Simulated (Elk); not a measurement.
# Momentum density of AgAu (R-3m)

```
CELL_PARAMETERS angstrom
1.45759 0.84154 4.73064
-1.45759 0.84154 4.73064
0.00000 -1.68308 4.73064
ATOMIC_POSITIONS crystal
Ag 0.00000 0.00000 0.00000
Au 0.50000 0.50000 0.50000
```

Level of theory, where no other is named: PBEsol, all-electron APW+lo in Elk 11.2.3 with local patches, scalar-relativistic. k mesh 12×12×12, Fermi-Dirac smearing of 0.054 eV, RKmax 7.5. Cell and positions are as listed in the database, not relaxed. This phase needn't be the one found at ambient conditions.

The momentum density of the 50 electrons in bands (cores left out) is summed up to 8 bohr⁻¹ and integrated over planes: J(p) = ∬ ρ(p) d²p⊥, in electrons a cell per bohr⁻¹, impulse approximation, no correlation correction.

What are the directional profiles (Cartesian directions)?

```
p (bohr⁻¹)    J[x]    J[y]    J[z]
      0.00  11.752  11.775  11.722
      0.25  11.442  11.474  11.464
      0.50  10.438  10.464  10.437
      0.75   9.145   9.176   9.181
      1.00   8.238   8.130   8.093
      1.25   7.051   6.917   6.948
      1.50   5.660   5.707   5.694
      1.75   4.322   4.488   4.486
      2.00   3.412   3.411   3.440
      2.25   2.733   2.699   2.679
      2.50   2.122   2.083   2.071
      2.75   1.649   1.622   1.625
      3.00   1.273   1.307   1.294
      3.25   1.067   1.069   1.076
      3.50   0.922   0.922   0.922
      3.75   0.814   0.812   0.810
      4.00   0.729   0.727   0.727
```

How many electrons have |p| along the first direction under 4 bohr⁻¹?

Twice the area under J[x] is 38.26 (the cutoff trims the planes, and the coarse grid in p adds an error of a per cent or so) of 50; the rest lies at higher momentum, in the tails that orthogonality to the cores and any tightly bound shells give, or beyond the cutoff.

Limits of these numbers: no spin-orbit coupling on heavy atoms; this read-out of Elk was held against a second program or published values on a few crystals only; momentum cutoff trims the tails of tight shells; anisotropy of a metal carries mesh noise.

Timing: the Elk run behind this (2 atoms in its input, one SCF iteration) took 9.2 min of wall time on one thread of Arm Neoverse N1. Launch command: `OMP_NUM_THREADS=1 elk`. The host was shared with other jobs, which can slow a run.
